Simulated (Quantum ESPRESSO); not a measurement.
# SiO2 (P4_2/mnm) in Quantum ESPRESSO: further runs, part 4 of 4

Quantum ESPRESSO 7.5. The steps go on from the part before.

## 5. Dielectric tensor, PBE

pw.in reads:

```
&CONTROL
  calculation = 'scf'
  prefix = 'pwscf'
  outdir = './tmp'
  pseudo_dir = './pseudo'
  tprnfor = .true.
  tstress = .true.
  disk_io = 'low'
/
&SYSTEM
  ibrav = 0
  celldm(1) = 8
  nat = 6
  ntyp = 2
  ecutwfc = 45
  ecutrho = 360
  nbnd = 24
  occupations = 'smearing'
  smearing = 'fd'
  degauss = 0.00367493
/
&ELECTRONS
  conv_thr = 1.2d-09
  electron_maxstep = 120
  mixing_beta = 0.5
/
ATOMIC_SPECIES
Si    28.0850 si_pbe_v1.uspp.F.UPF
O     15.9990 o_pbe_v1.2.uspp.F.UPF
CELL_PARAMETERS alat
  0.9999412561570   0.0000000000000   0.0000000000000
  0.0000000000000   0.9999412561570   0.0000000000000
  0.0000000000000   0.0000000000000   0.6362459835061
ATOMIC_POSITIONS crystal
Si     0.0000000000    0.0000000000    0.0000000000
Si     0.5000000000    0.5000000000    0.5000000000
O      0.8068390000    0.1931610000    0.5000000000
O      0.3068390000    0.3068390000    0.0000000000
O      0.1931610000    0.8068390000    0.5000000000
O      0.6931610000    0.6931610000    0.0000000000
K_POINTS automatic
4 4 8 1 1 1
```

scf2.in reads:

```
&CONTROL
  calculation = 'scf'
  prefix = 'pwscf'
  outdir = './tmp'
  pseudo_dir = './pseudo'
  tprnfor = .true.
  tstress = .true.
  disk_io = 'low'
/
&SYSTEM
  ibrav = 0
  celldm(1) = 8
  nat = 6
  ntyp = 2
  ecutwfc = 45
  ecutrho = 360
  nbnd = 24
  occupations = 'fixed'
/
&ELECTRONS
  conv_thr = 1d-13
  electron_maxstep = 120
  mixing_beta = 0.5
  startingpot = 'file'
  startingwfc = 'file'
/
ATOMIC_SPECIES
Si    28.0850 si_pbe_v1.uspp.F.UPF
O     15.9990 o_pbe_v1.2.uspp.F.UPF
CELL_PARAMETERS alat
  0.9999412561570   0.0000000000000   0.0000000000000
  0.0000000000000   0.9999412561570   0.0000000000000
  0.0000000000000   0.0000000000000   0.6362459835061
ATOMIC_POSITIONS crystal
Si     0.0000000000    0.0000000000    0.0000000000
Si     0.5000000000    0.5000000000    0.5000000000
O      0.8068390000    0.1931610000    0.5000000000
O      0.3068390000    0.3068390000    0.0000000000
O      0.1931610000    0.8068390000    0.5000000000
O      0.6931610000    0.6931610000    0.0000000000
K_POINTS automatic
4 4 8 1 1 1
```

ph.in reads:

```
dielectric of SiO2
&INPUTPH
  prefix = 'pwscf'
  outdir = './tmp'
  tr2_ph = 1d-18
  fildyn = 'dyn'
  niter_ph = 90
  alpha_mix(1) = 0.7
  epsil = .true.
  trans = .false.
  zeu = .true.
/
0.0000000000 0.0000000000 0.0000000000
```

Potentials or basis: GBRV 1.5 PBE.

Started as:

```sh
OMP_NUM_THREADS=1 pw.x -in pw.in > pw.out
OMP_NUM_THREADS=1 pw.x -in scf2.in > scf2.out
OMP_NUM_THREADS=1 ph.x -in ph.in > ph.out
```

pw.out:

```text
This program is part of the open-source Quantum ESPRESSO suite
     for quantum simulation of materials; please cite
[... 9 lines left out ...]
     --------------------
     sticks:   dense  smooth     PW     G-vecs:    dense   smooth      PW
     Sum        1829     917    277                37555    13305    2215

     Using Slab Decomposition

     bravais-lattice index     =            0
     lattice parameter (alat)  =       8.0000  a.u.
     unit-cell volume          =     325.7197 (a.u.)^3
     number of atoms/cell      =            6
     number of atomic types    =            2
     number of electrons       =        32.00
     number of Kohn-Sham states=           24
     kinetic-energy cutoff     =      45.0000  Ry
     charge density cutoff     =     360.0000  Ry
     scf convergence threshold =      1.2E-09
     mixing beta               =       0.5000
     number of iterations used =            8  plain     mixing
     Exchange-correlation= SLA  PW   PBE  PBE
                           (   1   4   3   4   0   0   0)

     celldm(1)=   8.000000  celldm(2)=   0.000000  celldm(3)=   0.000000
     celldm(4)=   0.000000  celldm(5)=   0.000000  celldm(6)=   0.000000

     crystal axes: (cart. coord. in units of alat)
               a(1) = (   0.999941   0.000000   0.000000 )
               a(2) = (   0.000000   0.999941   0.000000 )
               a(3) = (   0.000000   0.000000   0.636246 )

     reciprocal axes: (cart. coord. in units 2 pi/alat)
               b(1) = (  1.000059  0.000000  0.000000 )
               b(2) = (  0.000000  1.000059  0.000000 )
               b(3) = (  0.000000  0.000000  1.571719 )

     PseudoPot. # 1 for Si read from file:
     si_pbe_v1.uspp.F.UPF
     Pseudo is Ultrasoft + core correction, Zval =  4.0
     Generated by new atomic code, or converted to UPF format
     Using radial grid of  899 points,  6 beta functions with:
                l(1) =   0
                l(2) =   0
                l(3) =   1
                l(4) =   1
                l(5) =   2
                l(6) =   2
     Q(r) pseudized with  8 coefficients,  rinner =    0.900   0.900   0.900
                                                       0.900   0.900

     PseudoPot. # 2 for O  read from file:
     o_pbe_v1.2.uspp.F.UPF
     Pseudo is Ultrasoft + core correction, Zval =  6.0
     Generated by new atomic code, or converted to UPF format
     Using radial grid of  737 points,  5 beta functions with:
                l(1) =   0
                l(2) =   0
                l(3) =   1
                l(4) =   1
                l(5) =   2
     Q(r) pseudized with  8 coefficients,  rinner =    0.900   0.900   0.900
                                                       0.900   0.900

     atomic species   valence    mass     pseudopotential
     Si                4.00    28.08500     Si( 1.00)
     O                 6.00    15.99900     O ( 1.00)

     16 Sym. Ops., with inversion, found ( 8 have fractional translation)

   Cartesian axes

     site n.     atom                  positions (alat units)
         1        Si     tau(   1) = (   0.0000000   0.0000000   0.0000000  )
         2        Si     tau(   2) = (   0.4999706   0.4999706   0.3181230  )
         3        O      tau(   3) = (   0.8067916   0.1931497   0.3181230  )
         4        O      tau(   4) = (   0.3068210   0.3068210   0.0000000  )
         5        O      tau(   5) = (   0.1931497   0.8067916   0.3181230  )
         6        O      tau(   6) = (   0.6931203   0.6931203   0.0000000  )

     number of k points=    12  Fermi-Dirac smearing, width (Ry)=  0.0037
                       cart. coord. in units 2pi/alat
        k(    1) = (   0.1250073   0.1250073   0.0982324), wk =   0.1250000
        k(    2) = (   0.1250073   0.1250073   0.2946973), wk =   0.1250000
        k(    3) = (   0.1250073   0.1250073   0.4911622), wk =   0.1250000
        k(    4) = (   0.1250073   0.1250073   0.6876271), wk =   0.1250000
        k(    5) = (   0.1250073   0.3750220   0.0982324), wk =   0.2500000
        k(    6) = (   0.1250073   0.3750220   0.2946973), wk =   0.2500000
        k(    7) = (   0.1250073   0.3750220   0.4911622), wk =   0.2500000
        k(    8) = (   0.1250073   0.3750220   0.6876271), wk =   0.2500000
        k(    9) = (   0.3750220   0.3750220   0.0982324), wk =   0.1250000
        k(   10) = (   0.3750220   0.3750220   0.2946973), wk =   0.1250000
        k(   11) = (   0.3750220   0.3750220   0.4911622), wk =   0.1250000
        k(   12) = (   0.3750220   0.3750220   0.6876271), wk =   0.1250000

     Dense  grid:    37555 G-vectors     FFT dimensions: (  50,  50,  32)

     Smooth grid:    13305 G-vectors     FFT dimensions: (  36,  36,  24)

     Check: negative core charge=   -0.000001

     Initial potential from superposition of free atoms

     starting charge      31.9987, renormalised to      32.0000
     Starting wfcs are   24 randomized atomic wfcs

     Self-consistent Calculation

     iteration #  1     ecut=    45.00 Ry     beta= 0.50
     Davidson diagonalization with overlap
     ethr =  1.00E-02,  avg # of iterations =  4.5

     total energy              =    -148.63195199 Ry
     estimated scf accuracy    <       1.13752555 Ry

     iteration #  2     ecut=    45.00 Ry     beta= 0.50
     Davidson diagonalization with overlap
     ethr =  3.55E-03,  avg # of iterations =  2.2

     total energy              =    -148.94179388 Ry
     estimated scf accuracy    <       0.09202255 Ry

     iteration #  3     ecut=    45.00 Ry     beta= 0.50
     Davidson diagonalization with overlap
     ethr =  2.88E-04,  avg # of iterations =  6.5

     total energy              =    -148.95432567 Ry
     estimated scf accuracy    <       0.00826853 Ry

     iteration #  4     ecut=    45.00 Ry     beta= 0.50
     Davidson diagonalization with overlap
     ethr =  2.58E-05,  avg # of iterations =  4.8

     total energy              =    -148.95487804 Ry
     estimated scf accuracy    <       0.00140435 Ry

     iteration #  5     ecut=    45.00 Ry     beta= 0.50
     Davidson diagonalization with overlap
     ethr =  4.39E-06,  avg # of iterations =  2.6
[... 15 lines left out ...]
     total energy              =    -148.95520537 Ry
     estimated scf accuracy    <       0.00000113 Ry

     iteration #  8     ecut=    45.00 Ry     beta= 0.50
     Davidson diagonalization with overlap
     ethr =  3.53E-09,  avg # of iterations =  1.2

     total energy              =    -148.95520550 Ry
     estimated scf accuracy    <       0.00000003 Ry

     iteration #  9     ecut=    45.00 Ry     beta= 0.50
     Davidson diagonalization with overlap
     ethr =  1.06E-10,  avg # of iterations =  2.0

     total energy              =    -148.95520552 Ry
     estimated scf accuracy    <          2.1E-09 Ry

     iteration # 10     ecut=    45.00 Ry     beta= 0.50
     Davidson diagonalization with overlap
     ethr =  6.66E-12,  avg # of iterations =  1.8

     End of self-consistent calculation

          k = 0.1250 0.1250 0.0982 (  1667 PWs)   bands (ev):

   -11.9889  -9.3011  -8.7502  -8.1507  -0.3676   3.1495   3.7153   4.5759
     4.7413   5.5996   6.6088   6.7558   7.3149   8.6022   8.9695   9.7363
    15.7255  17.1206  18.4224  18.8033  21.1823  22.0133  22.9729  23.2928

          k = 0.1250 0.1250 0.2947 (  1661 PWs)   bands (ev):

   -11.6017  -9.1111  -8.5549  -8.1103  -0.1953   2.8930   4.0026   4.0399
     4.8232   4.8525   5.7169   5.8731   6.2876   8.5553   8.7271   9.4925
    16.6924  18.7807  19.8083  20.2390  20.3842  22.6219  23.1858  23.3631

          k = 0.1250 0.1250 0.4912 (  1666 PWs)   bands (ev):

   -10.8876  -8.9246  -8.2537  -8.1045  -0.0295   2.5335   2.6347   3.9462
     4.3027   4.6469   4.8070   5.8433   5.9983   8.1331   8.2108   8.8783
    17.5349  19.7248  20.2231  21.5926  21.6842  22.7306  23.3534  23.4455

          k = 0.1250 0.1250 0.6876 (  1662 PWs)   bands (ev):

    -9.9949  -9.2072  -8.0605  -8.0189   0.2075   1.2610   2.7970   3.1649
     3.4463   4.2219   5.4128   6.2193   6.7786   7.5502   7.5774   7.9891
    18.1481  19.1282  20.4014  22.0660  22.4111  22.5814  23.3206  23.3355

          k = 0.1250 0.3750 0.0982 (  1665 PWs)   bands (ev):

   -11.3973 -10.3541  -8.5351  -8.1659   0.4814   1.8159   4.3689   5.2413
     5.4831   5.8311   6.4632   6.8523   7.0108   7.5019   8.7767   9.1016
    16.8547  17.6246  18.8550  19.2658  21.0859  21.6377  22.4149  23.7184
[... 21 lines left out ...]
   -10.9178 -10.3470  -8.9789  -8.6259   1.4355   2.2493   4.1053   4.9783
     5.5848   6.1278   6.2915   6.8025   6.9370   7.6660   8.0926   8.5886
    16.9959  17.4228  19.5231  19.8791  21.6158  22.5357  23.1038  23.6177

          k = 0.3750 0.3750 0.2947 (  1659 PWs)   bands (ev):

   -10.5930 -10.0706  -8.7653  -8.4751   1.2831   1.6526   4.0848   4.1061
     4.7556   5.2383   5.5915   6.5380   7.2234   8.0683   8.1880   8.7880
    17.6156  18.0784  20.6353  21.0639  21.4528  22.3178  22.8916  23.2509

          k = 0.3750 0.3750 0.4912 (  1646 PWs)   bands (ev):

   -10.0376  -9.6369  -8.4327  -8.2854   0.4749   0.7316   3.1893   3.2786
     3.8930   5.1923   5.3340   6.6684   7.6250   8.1169   8.2680   8.7425
    17.4799  17.7993  21.1866  21.5215  21.5818  21.9070  23.7367  23.8237

          k = 0.3750 0.3750 0.6876 (  1639 PWs)   bands (ev):

    -9.4903  -9.3247  -8.2081  -8.1702  -0.3137  -0.0015   2.3539   2.4618
     3.9853   5.3523   5.5618   6.7394   7.9308   8.0351   8.2706   8.5876
    17.1155  17.2457  20.7079  21.0508  21.5797  21.8387  23.6630  24.1172

     the Fermi energy is    13.0215 ev

!    total energy              =    -148.95520552 Ry
     estimated scf accuracy    <          5.9E-10 Ry
     smearing contrib. (-TS)   =       0.00000000 Ry
     internal energy E=F+TS    =    -148.95520552 Ry

     The total energy is F=E-TS. E is the sum of the following terms:
     one-electron contribution =     -16.53998007 Ry
     hartree contribution      =      32.62912938 Ry
     xc contribution           =     -38.79718233 Ry
     ewald contribution        =    -126.24717250 Ry

     convergence has been achieved in  10 iterations

     Forces acting on atoms (cartesian axes, Ry/au):

     atom    1 type  1   force =     0.00000000    0.00000000    0.00000000
     atom    2 type  1   force =     0.00000000    0.00000000    0.00000000
     atom    3 type  2   force =     0.00008570   -0.00008570    0.00000000
     atom    4 type  2   force =     0.00008570    0.00008570    0.00000000
     atom    5 type  2   force =    -0.00008570    0.00008570    0.00000000
     atom    6 type  2   force =    -0.00008570   -0.00008570    0.00000000

     Total force =     0.000242     Total SCF correction =     0.000020

     Computing stress (Cartesian axis) and pressure

          total   stress  (Ry/bohr**3)                   (kbar)     P=        1.32
   0.00002575   0.00000000   0.00000000            3.79        0.00        0.00
   0.00000000   0.00002575   0.00000000            0.00        3.79        0.00
   0.00000000   0.00000000  -0.00002454            0.00        0.00       -3.61

=------------------------------------------------------------------------------=
   JOB DONE.
=------------------------------------------------------------------------------=
```

Wall time 4.6 min (1 thread of Intel Xeon at 2.50GHz (Skylake/Cascade Lake), shared host); peak memory 0.17 GiB.

What came out:

```yaml
Free_energy: -2026.6388 eV
Pressure: 0.1 GPa
Largest_force: 0.003 eV/Å
Electronic_dielectric_tensor_diagonal: 3.42, 3.42, 3.60
Born_charges_mean_of_the_diagonal: Si +3.94; O -1.97 e
```

Forces in eV/Å, atoms in the order of the input:
```
Si   0.000  0.000  0.000
Si   0.000  0.000  0.000
O    0.002 -0.002  0.000
O    0.002  0.002  0.000
O   -0.002  0.002  0.000
O   -0.002 -0.002  0.000
```

Electronic dielectric tensor:
```
3.42 0.00 0.00
0.00 3.42 0.00
0.00 0.00 3.60
```

Born effective charge tensors (e):
atom 1, Si
```
3.85 0.41 0.00
0.41 3.85 0.00
0.00 0.00 4.11
```
atom 2, Si
```
 3.85 -0.41  0.00
-0.41  3.85  0.00
 0.00  0.00  4.11
```
atom 3, O
```
-1.93  0.61  0.00
 0.61 -1.93  0.00
 0.00  0.00 -2.06
```
atom 4, O
```
-1.93 -0.61  0.00
-0.61 -1.93  0.00
 0.00  0.00 -2.06
```
atom 5, O
```
-1.93  0.61  0.00
 0.61 -1.93  0.00
 0.00  0.00 -2.06
```
atom 6, O
```
-1.93 -0.61  0.00
-0.61 -1.93  0.00
 0.00  0.00 -2.06
```

## 6. The runs side by side

| task | level | potentials or basis | cell | k mesh | form of the LDA correlation | pressure (GPa) |
| --- | --- | --- | --- | --- | --- | --- |
| phonons | PBE | GBRV 1.5 PBE | relaxed | 4 × 4 × 6, shifted | - | 0.0 |
| phonons | LDA | GBRV 1.5 LDA | relaxed | 4 × 4 × 6, shifted | PZ81 | 0.1 |
| dielectric tensor | LDA | GBRV 1.5 LDA | as given | 4 × 4 × 8, shifted | PZ81 | -13.5 |
| dielectric tensor | PBE | GBRV 1.5 PBE | as given | 4 × 4 × 8, shifted | - | 0.1 |

Alike in all rows: no spin polarisation; cutoff (eV) 612; smearing fermi-dirac 0.05 eV.

Caveats: the cell is more than 3 GPa from zero pressure, which shifts response properties (some runs).

Absolute energies hang on the potentials; compare differences alone.
